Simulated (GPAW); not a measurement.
Write an ASE script for GPAW 26.7.0 that does the following.

| Item | Value |
| --- | --- |
| Task | relaxation of cell and atoms |
| Functional | PBEsol |
| Potentials or basis | PAW data sets generated in the run's folder for this functional |
| Cutoff | 600 eV |
| Basis | pw |
| k mesh | 6 × 6 × 6 |
| Occupations | fermi-dirac, width 0.05 eV |
| Spin | no spin polarisation |
| Target pressure | 20 GPa |
| Maxiter | 150 |
| Optimizer | BFGS |
| Fmax | 0.02 eV/Å |
| Max steps | 60 |
| Target pressure | 20 GPa |
| Convergence | density=1e-05 forces=0.0001 |

Crystal: SnPt3.

```xyz
4
Lattice="4.0000 0.0000 0.0000 0.0000 4.0000 0.0000 0.0000 0.0000 4.0000" Properties=species:S:1:pos:R:3 pbc="T T T"
Pt    2.0000    2.0000    0.0000
Pt    2.0000    0.0000    2.0000
Pt    0.0000    2.0000    2.0000
Sn    0.0000    0.0000    0.0000
```

One way to write it, as run:

run.py

```python
from ase import Atoms
from ase.filters import FrechetCellFilter
from ase.io import write
from ase.optimize import BFGS
from ase.units import GPa
from gpaw import GPAW, PW, setup_paths

setup_paths.insert(0, '.')

atoms = Atoms(['Pt', 'Pt', 'Pt', 'Sn'],
              cell=[[4.0, 0.0, 0.0],
                    [0.0, 4.0, 0.0],
                    [0.0, 0.0, 4.0]],
              scaled_positions=[[0.5, 0.5, 0.0],
                                [0.5, 0.0, 0.5],
                                [0.0, 0.5, 0.5],
                                [0.0, 0.0, 0.0]],
              pbc=True)

calc = GPAW(mode=PW(600),
            xc='PBEsol',
            kpts={'size': (6, 6, 6), 'gamma': True},
            occupations={'name': 'fermi-dirac', 'width': 0.05},
            nbands=52,
            convergence={'density': 1e-05, 'forces': 0.0001},
            maxiter=150,
            txt='gpaw.txt')
atoms.calc = calc
opt = BFGS(FrechetCellFilter(atoms, scalar_pressure=20 * GPa), trajectory='relax.traj', logfile='-')
done = opt.run(fmax=0.02, steps=60)
calc.write('gs.gpw')
write('result.traj', atoms)
print('Converged:', done)
print('Cell:', atoms.cell.cellpar().round(4))
print('Volume:', round(atoms.get_volume(), 4))
print(atoms.get_scaled_positions().round(5))
```

Potentials or basis: PAW data sets generated in the run's folder for this functional, pw.

Command:

```console
$ gpaw-setup -f PBEsol Pt Sn
$ OMP_NUM_THREADS=1 python run.py
```

It gave:

* Relaxed volume: 14.94 Å³/atom
* Relaxed cell: a = 3.909 Å, b = 3.909 Å, c = 3.909 Å, α = 90.00°, β = 90.00°, γ = 90.00°
* Space group after relaxing (to 0.05 Å): Pm-3m (No. 221)
* Energy change on relaxing (the enthalpy is what falls): +64.2 meV/atom
* Ionic steps: 4
* Pressure after relaxing: 19.9 GPa
* Band gap on the k mesh: none (metal or under the smearing width)

Caveat: the real-space grid changes only in steps as the cell moves.

Run time: 2.7 min on 1 thread of Arm Neoverse V2 (shared host), peak memory 0.25 GiB.
